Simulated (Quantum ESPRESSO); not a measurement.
# TaS2 (R3m) in Quantum ESPRESSO: reference runs, part 2 of 2

Quantum ESPRESSO 7.5.

## 3. Single point, PBE (atoms moved at random, drawn with an rms of 0.05 Å)

pw.in reads:

```
&CONTROL
  calculation = 'scf'
  prefix = 'pwscf'
  outdir = './tmp'
  pseudo_dir = './pseudo'
  tprnfor = .true.
  tstress = .true.
  disk_io = 'nowf'
/
&SYSTEM
  ibrav = 0
  nat = 3
  ntyp = 2
  ecutwfc = 55
  ecutrho = 440
  nbnd = 19
  occupations = 'smearing'
  smearing = 'fd'
  degauss = 0.00367493
/
&ELECTRONS
  conv_thr = 6d-10
  electron_maxstep = 120
  mixing_beta = 0.5
/
ATOMIC_SPECIES
Ta   180.9479 Ta_pbe_v1.uspp.F.UPF
S     32.0600 s_pbe_v1.4.uspp.F.UPF
CELL_PARAMETERS angstrom
   1.6688130158    0.9634896439    6.3284135830
  -1.6688130158    0.9634896439    6.3284135830
   0.0000000000   -1.9269792878    6.3284135830
ATOMIC_POSITIONS crystal
Ta     0.1636500000    0.1669410000    0.1693490000
S      0.4327730000    0.4137000000    0.4105220000
S      0.5790020000    0.5693780000    0.5962700000
K_POINTS automatic
9 9 9 0 0 0
```

Potentials or basis: SSSP 1.3 efficiency PBE.

The run is started by

```
OMP_NUM_THREADS=1 pw.x -in pw.in > pw.out
```

pw.out:

```text
This program is part of the open-source Quantum ESPRESSO suite
     for quantum simulation of materials; please cite
[... 6 lines left out ...]
     --------------------
     sticks:   dense  smooth     PW     G-vecs:    dense   smooth      PW
     Sum        2669    1331    433                64159    22671    4233

     Using Slab Decomposition

     bravais-lattice index     =            0
     lattice parameter (alat)  =      12.5011  a.u.
     unit-cell volume          =     412.0002 (a.u.)^3
     number of atoms/cell      =            3
     number of atomic types    =            2
     number of electrons       =        25.00
     number of Kohn-Sham states=           19
     kinetic-energy cutoff     =      55.0000  Ry
     charge density cutoff     =     440.0000  Ry
     scf convergence threshold =      6.0E-10
     mixing beta               =       0.5000
     number of iterations used =            8  plain     mixing
     Exchange-correlation=  SLA  PW   PBX  PBC
                           (   1   4   3   4   0   0   0)

     celldm(1)=  12.501087  celldm(2)=   0.000000  celldm(3)=   0.000000
     celldm(4)=   0.000000  celldm(5)=   0.000000  celldm(6)=   0.000000

     crystal axes: (cart. coord. in units of alat)
               a(1) = (   0.252266   0.145646   0.956634 )
               a(2) = (  -0.252266   0.145646   0.956634 )
               a(3) = (   0.000000  -0.291292   0.956634 )

     reciprocal axes: (cart. coord. in units 2 pi/alat)
               b(1) = (  1.982035  1.144328  0.348444 )
               b(2) = ( -1.982035  1.144328  0.348444 )
               b(3) = (  0.000000 -2.288656  0.348444 )

     PseudoPot. # 1 for Ta read from file:
     Ta_pbe_v1.uspp.F.UPF
     Pseudo is Ultrasoft + core correction, Zval = 13.0
     Generated by new atomic code, or converted to UPF format
     Using radial grid of  921 points,  7 beta functions with:
                l(1) =   0
                l(2) =   0
                l(3) =   1
                l(4) =   1
                l(5) =   2
                l(6) =   2
                l(7) =   3
     Q(r) pseudized with  6 coefficients,  rinner =    1.300   1.300   1.300
                                                       1.300   1.300   1.300
                                                       1.300

     PseudoPot. # 2 for S  read from file:
     s_pbe_v1.4.uspp.F.UPF
     Pseudo is Ultrasoft + core correction, Zval =  6.0
     Generated by new atomic code, or converted to UPF format
     Using radial grid of  907 points,  6 beta functions with:
                l(1) =   0
                l(2) =   0
                l(3) =   1
                l(4) =   1
                l(5) =   2
                l(6) =   2
     Q(r) pseudized with  8 coefficients,  rinner =    1.300   1.300   1.300
                                                       1.300   1.300

     atomic species   valence    mass     pseudopotential
     Ta               13.00   180.94790     Ta( 1.00)
     S                 6.00    32.06000     S ( 1.00)

     No symmetry found

   Cartesian axes

     site n.     atom                  positions (alat units)
         1        Ta     tau(   1) = (  -0.0008302  -0.0011808   0.4782597  )
         2        S      tau(   2) = (   0.0048115   0.0037036   1.2024845  )
         3        S      tau(   3) = (   0.0024278  -0.0064317   1.6689920  )

     number of k points=   365  Fermi-Dirac smearing, width (Ry)=  0.0037

     Number of k-points >= 100: set verbosity='high' to print them.

     Dense  grid:    64159 G-vectors     FFT dimensions: (  90,  90,  90)

     Smooth grid:    22671 G-vectors     FFT dimensions: (  60,  60,  60)

     Initial potential from superposition of free atoms

     starting charge      24.9988, renormalised to      25.0000

     negative rho (up, down):  9.411E-02 0.000E+00
     Starting wfcs are   21 randomized atomic wfcs

     Self-consistent Calculation

     iteration #  1     ecut=    55.00 Ry     beta= 0.50
     Davidson diagonalization with overlap
     ethr =  1.00E-02,  avg # of iterations =  4.7

     Threshold (ethr) on eigenvalues was too large:
     Diagonalizing with lowered threshold

     Davidson diagonalization with overlap
     ethr =  5.25E-04,  avg # of iterations =  1.7

     negative rho (up, down):  9.657E-02 0.000E+00

     total energy              =    -190.27687637 Ry
     estimated scf accuracy    <       0.13750448 Ry

     iteration #  2     ecut=    55.00 Ry     beta= 0.50
     Davidson diagonalization with overlap
     ethr =  5.50E-04,  avg # of iterations =  2.0

     negative rho (up, down):  9.761E-02 0.000E+00

     total energy              =    -190.28762257 Ry
     estimated scf accuracy    <       0.08411171 Ry

     iteration #  3     ecut=    55.00 Ry     beta= 0.50
     Davidson diagonalization with overlap
     ethr =  3.36E-04,  avg # of iterations =  2.6

     negative rho (up, down):  9.861E-02 0.000E+00

     total energy              =    -190.30772312 Ry
     estimated scf accuracy    <       0.02504287 Ry

     iteration #  4     ecut=    55.00 Ry     beta= 0.50
     Davidson diagonalization with overlap
     ethr =  1.00E-04,  avg # of iterations =  2.2

     negative rho (up, down):  9.973E-02 0.000E+00

     total energy              =    -190.31084890 Ry
     estimated scf accuracy    <       0.00083226 Ry

     iteration #  5     ecut=    55.00 Ry     beta= 0.50
     Davidson diagonalization with overlap
     c_bands:  1 eigenvalues not converged
     c_bands:  1 eigenvalues not converged
     ethr =  3.33E-06,  avg # of iterations =  7.9

     negative rho (up, down):  9.979E-02 0.000E+00

     total energy              =    -190.31096346 Ry
     estimated scf accuracy    <       0.00024468 Ry

     iteration #  6     ecut=    55.00 Ry     beta= 0.50
     Davidson diagonalization with overlap
     ethr =  9.79E-07,  avg # of iterations =  1.9

     negative rho (up, down):  9.981E-02 0.000E+00

     total energy              =    -190.31100470 Ry
     estimated scf accuracy    <       0.00000203 Ry

     iteration #  7     ecut=    55.00 Ry     beta= 0.50
     Davidson diagonalization with overlap
     ethr =  8.14E-09,  avg # of iterations =  5.2

     negative rho (up, down):  9.983E-02 0.000E+00

     total energy              =    -190.31100741 Ry
     estimated scf accuracy    <       0.00000218 Ry

     iteration #  8     ecut=    55.00 Ry     beta= 0.50
     Davidson diagonalization with overlap
     ethr =  8.14E-09,  avg # of iterations =  1.4

     negative rho (up, down):  9.983E-02 0.000E+00

     total energy              =    -190.31100765 Ry
     estimated scf accuracy    <       0.00000014 Ry

     iteration #  9     ecut=    55.00 Ry     beta= 0.50
     Davidson diagonalization with overlap
     ethr =  5.66E-10,  avg # of iterations =  2.2

     negative rho (up, down):  9.983E-02 0.000E+00

     total energy              =    -190.31100769 Ry
     estimated scf accuracy    <       0.00000001 Ry

     iteration # 10     ecut=    55.00 Ry     beta= 0.50
     Davidson diagonalization with overlap
     ethr =  5.13E-11,  avg # of iterations =  2.5

     negative rho (up, down):  9.983E-02 0.000E+00

     total energy              =    -190.31100769 Ry
     estimated scf accuracy    <          2.3E-09 Ry

     iteration # 11     ecut=    55.00 Ry     beta= 0.50
     Davidson diagonalization with overlap
     ethr =  9.38E-12,  avg # of iterations =  2.6

     negative rho (up, down):  9.983E-02 0.000E+00

     End of self-consistent calculation

     Number of k-points >= 100: set verbosity='high' to print the bands.

     the Fermi energy is     8.8584 ev

!    total energy              =    -190.31100769 Ry
     estimated scf accuracy    <          1.0E-10 Ry
     smearing contrib. (-TS)   =      -0.00138339 Ry
     internal energy E=F+TS    =    -190.30962430 Ry

     The total energy is F=E-TS. E is the sum of the following terms:
     one-electron contribution =     -73.46371092 Ry
     hartree contribution      =      45.55122834 Ry
     xc contribution           =     -59.18760122 Ry
     ewald contribution        =    -103.20954050 Ry

     convergence has been achieved in  11 iterations

     negative rho (up, down):  9.983E-02 0.000E+00

     Forces acting on atoms (cartesian axes, Ry/au):

     atom    1 type  1   force =     0.01654673   -0.00138782    0.00402747
     atom    2 type  2   force =    -0.01074669   -0.00735698   -0.01543493
     atom    3 type  2   force =    -0.00580004    0.00874480    0.01140746

     Total force =     0.030660     Total SCF correction =     0.000019

     Computing stress (Cartesian axis) and pressure

     negative rho (up, down):  9.983E-02 0.000E+00
          total   stress  (Ry/bohr**3)                   (kbar)     P=       21.13
   0.00008491   0.00002794   0.00003427           12.49        4.11        5.04
   0.00002794   0.00009088   0.00011062            4.11       13.37       16.27
   0.00003427   0.00011062   0.00025512            5.04       16.27       37.53

=------------------------------------------------------------------------------=
   JOB DONE.
=------------------------------------------------------------------------------=
```

Run time: 18 min. Hardware: 1 thread of Arm Neoverse V1, shared host; peak memory 0.77 GiB.

Results:

| Item | Value |
| --- | --- |
| Free energy | -2589.3132 eV |
| Pressure | 2.1 GPa |
| Largest force | 0.519 eV/Å |
| Band gap on the k mesh | none (metal or under the smearing width) |

Forces in eV/Å, atoms in the order of the input:
```
Ta   0.425 -0.036  0.104
S   -0.276 -0.189 -0.397
S   -0.149  0.225  0.293
```

Stress tensor (GPa, compression positive):
```
1.25 0.41 0.50
0.41 1.34 1.63
0.50 1.63 3.75
```
